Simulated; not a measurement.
Defect calculation, host Si

Method: DFT PBE, scalar-relativistic, plane waves, PAW. Settings: 420 eV cutoff, 2×2×2 k-mesh, Gaussian smearing of 0.02 eV, collinear spin in charge 0 alone.

Host crystal, relaxed:

```yaml
crystal:
  lattice:
    - [3.85128, 0.00000, 0.00000]
    - [-1.92564, 3.33531, 0.00000]
    - [0.00000, 0.00000, 6.36502]
  atoms:
    - { symbol: Si, position: [0.33333, 0.66667, 0.06293] }
    - { symbol: Si, position: [0.66667, 0.33333, 0.56293] }
    - { symbol: Si, position: [0.33333, 0.66667, 0.43707] }
    - { symbol: Si, position: [0.66667, 0.33333, 0.93707] }
```

Supercell of 48 atoms, rows in host cell vectors: -2 -2 1; 2 0 1; 0 2 1. Atoms relax at the host's cell, keeping the symmetry that the supercell leaves at the site. The cell is small, so energies carry finite-size errors of tenths of an eV. The host's Kohn–Sham gap is 0.45 eV. Atoms are taken from and returned to the elements' standard states. Charged cells are corrected for image charges with the computed static dielectric tensor (mean 13.0) and aligned with the host's potential at far atoms (alignment terms reach 0.09 eV). No band-filling term is added, and the Fermi level counts from the host's valence band top.

Starting moments were lost in some runs.

The defect is an interstitial at (0.000, 0.000, 0.250) of the host cell.

```tsv
charge	E_f at the valence band top (eV)	over the neutral state (eV)	moment (μB)	largest move (Å)	atoms near the site
+1	-1.16	0.62	0.00	0.02	6 Si at 2.51 Å
0	-1.78	0.00	0.00	0.01	6 Si at 2.51 Å
-1	-1.88	-0.09	0.00	0.01	6 Si at 2.51 Å
```

Among the charges computed the stable one is -1 at the valence band top and stays so across the gap. In charge +1, 0 the extra carrier would gain by moving to a band edge of the host, so it isn't bound in the gap. In charge +1, 0 the cell has partly filled bands: a level of the defect may be part filled, the carrier may sit in the host's bands, or levels may cross between the k points, so transitions that involve it are doubtful. Other sites of the defect weren't tried.

**Question.** Which element is it? Judge by the nearest distance in charge 0 and covalent radii.
A. Cs
B. F
C. H

**Answer.** B. The nearest neighbour is Si at 2.51 Å, and the summed covalent radii with Si are 3.55 Å for Cs, 1.68 Å for F, 1.42 Å for H, so F fits best. Bonds can miss such sums by a tenth of an ångström or more.

Time and hardware: 6 of the runs behind this (inputs of 2 to 49 atoms) took 1.4 to 79 s of wall time each (median 13 s), on 1 to 4 threads of Intel Xeon 6975P-C (Granite Rapids), where recorded. Of these: PBE single point (48 atoms), 7 s on 4 threads; PBE relaxation (3 runs, 49 atoms), 20 to 79 s each on 4 threads. Launch command of the longest: `dft run input.yaml --threads 4 --pin off --max-ram 8192MiB --backend cpu --events-out ev --progress --plain --runs-dir out`. Each time covers all that its run computed. Some machines were shared, and the program was a development build.
